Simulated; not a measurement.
Crystal: ZrO2.

```xyz
12
Lattice="6.6350 -1.9928 0.0000 6.6350 1.9928 0.0000 -2.0764 0.0000 6.7444" Properties=species:S:1:pos:R:3 pbc="T T T"
Zr   10.2928    0.0000    5.3162
Zr   10.2717    0.0000    1.4301
Zr    0.9219    0.0000    5.3142
Zr    0.9009    0.0000    1.4281
O    12.2341    0.0000    0.8221
O     3.0812    0.0000    5.3331
O    10.5184    0.0000    3.3415
O     8.0434    0.0000    5.7599
O     3.1503    0.0000    0.9845
O     0.6752    0.0000    3.4028
O     8.1124    0.0000    1.4113
O    -1.0404    0.0000    5.9223
```

The cell comes from a database or a generator and needn't be the stable form of this composition.

Base run:

- Program: an electronic-structure code
- Functional: RPBE
- Potentials or basis: built-in PAW
- Cutoff: 420 eV (not typed: the program's choice for these potentials)
- k mesh: 7 × 7 × 4
- Occupations: fermi-dirac, width 0.05 eV
- Spin: no spin polarisation

Its results: band gap on the k mesh 4.47 eV, indirect (least direct gap 4.68 eV); pressure 5.7 GPa; largest force 0.144 eV/Å.

The run is repeated on the same cell with these changes: functional from RPBE to revPBE. What comes out?

Band gap on the k mesh 4.46 eV, indirect (least direct gap 4.67 eV); pressure 4.9 GPa; largest force 0.129 eV/Å.

Caveats: the PAW data sets come from PBE, with cores solved anew for the run's functional, which leaves a small shift of forces and pressure.

Wall times with 12 atoms in the input: RPBE band structure, 23 s; revPBE band structure, 27 s. They ran on 4 threads of Arm Neoverse V2. Launch command: `dft run input.yaml --threads 4 --pin off --max-ram 11264MiB --backend cpu --events-out ev --progress --plain --runs-dir out`. The times give a sense of scale, and aren't a controlled comparison. The hosts were shared, so the times are rough. The program was a development build.
